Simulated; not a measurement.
A run of the program:

Contents of input.yaml:

```yaml
crystal:
  lattice:
    - [2.815536182, 0.0, 0.0]
    - [-1.407768091, 2.4383258589, 0.0]
    - [0.0, 0.0, 4.23091597]
  atoms:
    - { symbol: Cr, position: [0.3333333333, 0.6666666667, 0.7532927], spin: 3.0 }
    - { symbol: Cr, position: [0.6666666667, 0.3333333333, 0.2467073], spin: 3.0 }
    - { symbol: C, position: [0.0, 0.0, 0.5] }
hamiltonian:
  xc: pbesol
  pseudopotentials: { kind: paw }
magnetization:
  spin_polarized: true
kpoints:
  mp_grid: { grid: [11, 11, 6] }
scf:
  occupations: { method: fermi_dirac, width: 0.05 }
output:
  forces: true
  stress: true
  eigenvalues: true
```

Potentials or basis: built-in PAW.

The run is started by

```sh
$ dft run input.yaml --threads 2 --pin off --max-ram 5632MiB --backend cpu --events-out ev --progress --plain --runs-dir out
```

Hardware: 2 threads of Arm Neoverse V1, with other jobs on the host.

**Question.** Estimate the wall time of this run.

**Answer.** Run time: 6.3 s on 2 threads of Arm Neoverse V1 (shared host), peak memory 0.39 GiB. Counts: scf iterations 12, plane waves 579, k points 84, bands 23.
